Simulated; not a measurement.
# TlSe: single run

input.yaml:

```yaml
crystal:
  lattice:
    - [-4.004501, 4.004501, 3.480721]
    - [4.004501, -4.004501, 3.480721]
    - [4.004501, 4.004501, -3.480721]
  atoms:
    - { symbol: Tl, position: [0.25, 0.25, 0.0] }
    - { symbol: Tl, position: [0.75, 0.75, 0.0] }
    - { symbol: Tl, position: [0.75, 0.25, 0.5] }
    - { symbol: Tl, position: [0.25, 0.75, 0.5] }
    - { symbol: Se, position: [0.6784, 0.1784, 0.8568] }
    - { symbol: Se, position: [0.1784, 0.3216, 0.5] }
    - { symbol: Se, position: [0.3216, 0.8216, 0.1432] }
    - { symbol: Se, position: [0.8216, 0.6784, 0.5] }
  symmetry: { tolerance: 0.0003 }
kpoints:
  mp_grid: { grid: [4, 4, 4], shift: [0, 0, 0] }
magnetization:
  spin_polarized: false
scf:
  occupations: { method: fermi_dirac }
  mixing: { algorithm: anderson, beta: 0.001, ndim: 1 }
  max_iter: 50
hamiltonian:
  pseudopotentials: { kind: paw }
  xc: r2scan
basis:
  ecutwfc: 500
output:
  forces: true
  stress: true
  eigenvalues: true
```

The command:

```bash
dft run input.yaml --threads 1 --pin off --max-ram 2560MiB --backend cpu --events-out ev --progress --plain --runs-dir out
```

Origin of the cell: a database entry, scaled a little.

The smearing width isn't typed, so it takes its default of 0.1 eV.

Output (shortened):

```
Pseudopotentials: kind: paw
Pseudopotential: Tl, paw, valence charge 13, recommended cutoff 500 eV (meta_gga), Tl.paw
Pseudopotential: Se, paw, valence charge 16, recommended cutoff 500 eV (meta_gga), Se.paw
Functional definition: r2SCAN
  exchange = r2scan_x(k0 = k0, k1 = k1, a1 = a1)
  correlation = r2scan_c
Crystal: 8 atoms, lattice volume = 223.268 Å³
Basis set: ecut = 500 eV, 5641 PW (Γ), exchange–correlation on 200×200×200 points (64 copies of the dense FFT grid, shifted against one another)
Bands: 70, of which v1, the nominal top of the filled ones, is band 58 counted from 1 (57 counted from 0)
Symmetry: 16 space group operations
Space group: I4/mcm (ITA 140), of the structure as read, at distance tolerance 1.8e-3 Å
[… 7 lines left out …]
Initial density: superposition of atomic densities (neutral atoms: chi_scale 0, normalization atom), corrected by the library's trained network
Functional: x = r2scan, c = r2scan; τ floored in thin density (d = 2e-4 eV/Å³)
SCF iter   1: F=—  HF=-67749.806601 eV  Δρ=7.25e-3  dr2=1.04e-1  dr2_τ=6.19e-2  defer=8
SCF iter   2: F=—  HF=-67749.835856 eV  Δρ=7.25e-3  dr2=1.05e-1  dr2_τ=1.11e-3  defer=15
SCF iter   3: F=—  HF=-67749.835601 eV  Δρ=7.24e-3  dr2=1.05e-1  dr2_τ=1.10e-3  defer=15
SCF iter   4: F=—  HF=-67749.835491 eV  Δρ=7.23e-3  dr2=1.05e-1  dr2_τ=1.10e-3  defer=5
[… 29 lines left out …]
SCF iter  34: F=—  HF=-67749.797765 eV  Δρ=2.83e-4  dr2=3.32e-4  dr2_τ=8.66e-6
SCF iter  35: F=—  HF=-67749.797661 eV  Δρ=2.23e-5  dr2=3.25e-6  dr2_τ=4.78e-8
SCF iter  36: F=-67749.797660 eV  HF=-67749.797660 eV  Δρ=4.52e-6  dr2=7.13e-8  dr2_τ=4.83e-9
SCF iter  37: F=-67749.797660 eV  HF=-67749.797660 eV  Δρ=4.52e-6  dr2=7.12e-8  dr2_τ=4.82e-9
SCF 1 converged in 37 iterations: F = -67749.797660 eV  dr2 = 7.12e-8
SCF converged after 37 iterations
Free energy (F): -67749.797660 eV
Harris-Foulkes:  -67749.797660 eV  (|F-HF|=5.94e-8)
Internal energy: -67749.793102 eV  (E = F + TS)
E sigma→0 (E₀):  -67749.795381 eV
Entropy (-TS):   -0.004558 eV (-0.570 meV/atom)
[… 22 lines left out …]
  atom   4  Tl    -0.000000     0.000000    -0.000000
  atom   5  Se     0.165072     0.165072    -0.000000
  atom   6  Se    -0.165072     0.165072    -0.000000
  atom   7  Se    -0.165072    -0.165072     0.000000
  atom   8  Se     0.165072    -0.165072     0.000000
  max |Σ_I F_I| component: 2.78e-17 eV/Å
--- Stress (GPa, compression-positive) ---
        1.972693       0.000000      -0.000000
        0.000000       1.972693       0.000000
       -0.000000       0.000000       2.564709
  P = ⅓ Tr σ = 2.1700 GPa (21.700 kbar)
```

Question: Why shouldn't this run be trusted?

Answer: It holds mixing far too weak: `scf.mixing` typed as { algorithm: anderson, beta: 0.001, ndim: 1 }. The calculation finished and met its thresholds. It reached the result of a sound input all the same, in 37 SCF iterations against 7.

Time: 82 s of wall time on 1 CPU thread(s) of a shared host, from the program's own first density.
